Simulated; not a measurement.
PdRh: the effect of functional

The system is PdRh.

```
Pd Rh
1.0
     1.40627    0.81191    4.58341
    -1.40627    0.81191    4.58341
     0.00000   -1.62382    4.58341
Pd Rh
1 1
Cartesian
  0.0000 0.0000 0.0000
  0.0000 0.0000 6.8751
```

The cell comes from a database or a generator and needn't be the stable form of this composition.

The cell isn't the ideal one: volume scaled by 1.06.

Alike in all runs:

| Property | Result |
| --- | --- |
| Program | unnamed code |
| Task | single point |
| Potentials or basis | built-in PAW |
| k mesh | 11 × 11 × 11 |
| Occupations | fermi-dirac, width 0.05 eV |
| Spin | no spin polarisation |

| functional | cutoff | pressure (GPa) |
| --- | --- | --- |
| LDA | 420 eV (not typed: the program's choice for these potentials) | ? |
| PBEsol | 420 eV (not typed: the program's choice for these potentials) | -20.7 |
| r2SCAN | 500 eV (not typed: the program's choice for these potentials) | -16.8 |

Q: What does the run with functional LDA give?

A: Pressure -25.7 GPa.

Caveats: the PAW data sets come from PBE, with cores solved anew for the run's functional, which leaves a small shift of forces and pressure.

Wall times with 2 atoms in the input: PBEsol single point, 3.3 s; LDA single point, 4.2 s; r2SCAN single point, 9.6 s. They ran on one thread of Intel Xeon at 2.3 GHz. Each time covers all that its run computed. The hosts were shared, and the program was a development build.
